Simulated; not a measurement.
LuCuTe2 (P-3m1) from a database structure, relaxed with r2SCAN. The symmetry is P-3m1 (No. 164, trigonal); a = 4.193 Å, c = 6.633 Å in the conventional setting, 25.25 Å³ an atom. Lu has 6 Te at 3.01 Å; Cu has 6 Te at 2.86 Å; Te has 3 Cu at 2.86 Å and 3 Lu at 3.01 Å.

The axes x, y and z are those of this cell:
```yaml
crystal:
  lattice:
    - [4.19328, 0.00000, 0.00000]
    - [-2.09664, 3.63149, 0.00000]
    - [0.00000, 0.00000, 6.63306]
  atoms:
    - { symbol: Lu, position: [0.00000, 0.00000, 0.00000] }
    - { symbol: Cu, position: [0.00000, 0.00000, 0.50000] }
    - { symbol: Te, position: [0.33333, 0.66667, 0.27078] }
    - { symbol: Te, position: [0.66667, 0.33333, 0.72922] }
```

Unstrained: The r2SCAN gap is indirect, 0.535 eV (A to k = (0, -0.495, 0.393)), below the direct gap of 1.066 eV at L. HSE06 gives an indirect gap of 1.010 eV, from A to k = (0, -0.495, 0.393); the least direct gap is 1.695 eV at L. Meshes: r2SCAN 12×12×4, HSE06 6×6×4. Strains are changes of length per length. After each strain the atoms were relaxed again with r2SCAN within the symmetry that the strain leaves, so tilts or polar shifts that break it weren't tested; points keep the names that they have in the unstrained zone. No spin polarisation and no zero-point or thermal motion.

(1) Apply uniaxial +1.92 % along z, other directions held. How far does the gap move, against the unstrained cell?

(2) Estimate what epitaxial -0.72 % in the xy plane, free normal strain +0.52 % does to the gap.

(3) Estimate what uniaxial +4.57 % along x, other directions held does to the gap.

## Answers

(1) r2SCAN: the gap goes from 0.535 to 0.521 eV (-0.014 eV); the edges go from A → (0, -0.495, 0.393) to A → (0, -1/2, 0.404). HSE06: the gap goes from 1.010 to 0.993 eV (-0.017 eV); the edges go from A → (0, -0.495, 0.393) to A → (0, -1/2, 0.404). The r2SCAN energy rises by 3.1 meV an atom.

(2) r2SCAN: the gap goes from 0.535 to 0.456 eV (-0.079 eV); the edges go from A → (0, -0.495, 0.393) to A → (0, 0.495, 0.438). HSE06: the gap goes from 1.010 to 0.921 eV (-0.089 eV); the edges go from A → (0, -0.495, 0.393) to A → (0, 0.495, 0.438). The r2SCAN energy rises by 0.6 meV an atom.

(3) r2SCAN: the gap goes from 0.535 to 0.536 eV (+0.001 eV); the edges go from A → (0, -0.495, 0.393) to A → (0, 0.422, -0.299). The r2SCAN energy rises by 15.1 meV an atom.

No spin-orbit coupling is included; it can move band edges with weight on the heavy atoms by tenths of an eV.

Where an edge lies off the special points, it is a point of the mesh or the k point where a search put PBE's edge or least direct gap, reused for the other functionals, whose own edges may lie a little apart.

Coordinates of k points refer to the reciprocal vectors of the primitive cell of the runs.

The meshes of the hybrids are coarse, so their gaps aren't converged to the digits shown.

Wall times with 4 atoms in the input: r2SCAN single point (4 runs), 30 to 72 s each; HSE06 single point (3 runs), 4.7 to 4.9 min each. They ran on 4 threads of Arm Neoverse N1. Launch command: `dft run input.yaml --threads 4 --pin off --max-ram 4608MiB --backend cpu --events-out ev --progress --plain --runs-dir out`. This isn't a like-for-like benchmark. The hosts were shared, and the program was a development build.
